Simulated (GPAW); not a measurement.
Here is a GPAW 26.7.0 calculation.

Contents of run.py:

```python
from ase import Atoms
from ase.eos import EquationOfState
from ase.io import Trajectory
from ase.units import GPa
from gpaw import GPAW, PW, setup_paths

setup_paths.insert(0, '.')

atoms = Atoms(['Nb', 'Ti', 'Ti', 'Ti'],
              cell=[[4.133433, 0.0, 0.0],
                    [0.0, 4.133433, 0.0],
                    [0.0, 0.0, 4.133433]],
              scaled_positions=[[0.0, 0.0, 0.0],
                                [0.5, 0.5, 0.0],
                                [0.5, 0.0, 0.5],
                                [0.0, 0.5, 0.5]],
              pbc=True)

traj = Trajectory('eos.traj', 'w')
volumes, energies = [], []
for x in [0.94, 0.96, 0.98, 1.0, 1.02, 1.04, 1.06]:
    a = atoms.copy()
    a.set_cell(atoms.cell * x**(1 / 3), scale_atoms=True)
    calc = GPAW(mode=PW(600),
                xc='PBEsol',
                kpts={'size': (7, 7, 7), 'gamma': True},
                occupations={'name': 'fermi-dirac', 'width': 0.05},
                nbands=45,
                convergence={'density': 1e-05, 'energy': 1e-05},
                maxiter=150,
                txt=f'eos-{x:.2f}.txt')
    a.calc = calc
    energies.append(a.get_potential_energy(force_consistent=True))
    volumes.append(a.get_volume())
    p = -a.get_stress()[:3].mean() / GPa
    calc.write(f'eos-{x:.2f}.gpw')
    traj.write(a)
    print(f'{x:.2f} {volumes[-1]:10.4f} A^3 {energies[-1]:14.6f} eV {p:9.3f} GPa', flush=True)

v0, e0, B = EquationOfState(volumes, energies, eos='birchmurnaghan').fit()
print(f'V0 = {v0:.4f} A^3, E0 = {e0:.6f} eV, B0 = {B / GPa:.2f} GPa')
```

Potentials or basis: PAW data sets generated in the run's folder for this functional, pw.

Launch:

```console
$ gpaw-setup -f PBEsol Nb Ti
$ OMP_NUM_THREADS=1 python run.py
```

Task: Predict the equilibrium volume.

Result: 16.97 Å³/atom.

Task: Estimate the pressure derivative of the bulk modulus.

Result: 3.6.

Task: Estimate the bulk modulus.

Result: 129 GPa.

Energy against volume, from the lowest point:
```csv
volume (Å³/atom),energy (meV/atom)
16.596,3.47
16.949,0.00
17.302,2.43
17.655,10.35
18.008,23.24
18.361,40.53
18.715,61.99
```

Timing: the PBEsol equation of state behind this (4 atoms in its input) took 8.8 min of wall time on one thread of Intel Xeon at 2.5 GHz (Skylake/Cascade Lake). The host was shared with other jobs.
